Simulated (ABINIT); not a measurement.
Runs of ABINIT 10.8.3 (patched build) on TaRu. The structure is cubic, space group Pm-3m (No. 221). The conventional cell has a = 3.187 Å, b = 3.187 Å, c = 3.187 Å, α = 90.00°, β = 90.00°, γ = 90.00°. Ta (site symmetry m-3m) is surrounded by 8 Ru at 2.76 Å. Around Ru (site symmetry m-3m) lie 8 Ta at 2.76 Å. 

```tsv
task	level	potentials or basis	cell	cutoff (eV)	fine-grid cutoff	gap on the mesh (eV)	pressure (GPa)	V0 of scaled cells (Å³/atom)	B0 (GPa)
equation of state	r2SCAN	JTH PAW PBE v2.0	as given	626	1224.51 eV	-	-	15.75	269
band structure	PBEsol	PseudoDojo NC SR PBEsol v0.4.1 standard	as given	1143	-	none	-10.5	-	-
single point	PBEsol	PseudoDojo NC SR PBEsol v0.4.1 standard	atoms moved at random, drawn with an rms of 0.05 Å	1143	-	none	-10.2	-	-
equation of state	PBEsol	PseudoDojo NC SR PBEsol v0.4.1 standard	as given	1143	-	-	-	15.51	(b)
single point	PBEsol	PseudoDojo NC SR PBEsol v0.4.1 standard	as given	1143	-	none	-10.5	-	-
equation of state	PBEsol	JTH PAW PBE v2.0	as given	517	1034.03 eV	-	-	(a)	272
```

Alike in all rows: no spin polarisation; k mesh 8 × 8 × 8; smearing fermi-dirac 0.05 eV.

Question: Estimate the missing entries.

Answer: (a) 15.52; (b) 271.

Caveats: pressures at fixed basis lie under the slope of the energies (some runs); the PAW data sets were made with another functional, which shifts forces and pressure a little (some runs); spin-orbit coupling is left out, which moves the levels of the heavy elements (some runs).

A k mesh can miss the band edges, and the runs leave out spin-orbit coupling on Ru, Ta.

A gap of «none» marks a metal or a gap under the smearing width.

Wall time of the runs with 2 atoms in the input: PBEsol band structure, 67 s; PBEsol single point (2 runs), 41 s to 5.2 min each; PBEsol equation of state (2 runs), 2.6 to 4 min each; r2SCAN equation of state, 9.9 min. They ran on one thread of Arm Neoverse V1 or Intel Xeon 6975P-C (Granite Rapids). Launch command: `abinit run.abi > log 2>&1`. This isn't a like-for-like benchmark. The hosts were shared with other jobs.
